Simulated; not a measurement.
# Te2W under changes of volume

One of the cells (25.750 Å³/atom); the others are scaled copies at fixed shape and fractional positions:

```
W Te
1.0
     3.49600    0.00000    0.00000
     0.00000    6.28200    0.00000
     0.00000    0.00000   14.07000
W Te
4 8
Direct
  0.00000 0.90050 0.50000
  0.50000 0.09950 0.00000
  0.50000 0.54140 0.51490
  0.00000 0.45860 0.01490
  0.50000 0.80020 0.36000
  0.00000 0.19980 0.86000
  0.00000 0.85170 0.11070
  0.50000 0.14830 0.61070
  0.50000 0.35590 0.15510
  0.00000 0.64410 0.65510
  0.00000 0.29410 0.40350
  0.50000 0.70590 0.90350
```

```yaml
Program: an electronic-structure code
Functional: PBEsol
Dispersion: D4
Potentials_or_basis: built-in PAW
Cutoff: "420 eV (not typed: the program's choice for these potentials)"
k_mesh: 8 × 5 × 2
Occupations: fermi-dirac, width 0.05 eV
Spin: no spin polarisation
```

| volume (Å³/atom) | energy over the lowest point (meV/atom) | pressure (GPa) | largest force (eV/Å) |
| --- | --- | --- | --- |
| 24.205 | 7.63 | 3.7 | 0.999 |
| 24.720 | 0.00 | 1.1 | 0.601 |
| 25.235 | 0.48 | -1.3 | 0.235 |
| 25.750 | 8.18 | -3.4 | 0.229 |
| 26.265 | ? | ? | ? |
| 26.780 | 42.28 | -7.0 | 0.732 |
| 27.295 | 67.35 | -8.5 | 0.996 |

What does the run at 26.265 Å³/atom give?

Energy over the lowest point 22.35 meV/atom; pressure -5.3 GPa; largest force 0.447 eV/Å.

Worked out: A Birch-Murnaghan fit of order 3 (a polynomial in V^(-2/3)) to the other rows has its minimum at 24.94 Å³/atom with B0 = V·E''(V) = 116 GPa and B' = 4.5 at fixed shape and positions, which overstates the stiffness. It gives 22.35 meV/atom at 26.265 Å³/atom, against the run's 22.35, and -dE/dV = -5.3 GPa, against -5.3.

Energies are extrapolated to zero smearing.

Caveats: the PAW data sets come from PBE, with cores solved anew for the run's functional, which leaves a small shift of forces and pressure; pairwise dispersion overbinds metals, which lowers pressure and volume (some runs).

Timing: 7 timed runs behind this (PBEsol+D4 single point; inputs of 12 atoms) took 55 s to 1.7 min of wall time each (median 63 s), on 2 threads of Arm Neoverse V1. Launch command: `dft run input.yaml --threads 2 --pin off --max-ram 5120MiB --backend cpu --events-out ev --progress --plain --runs-dir out`. The hosts were shared with other jobs. The program was a development build.
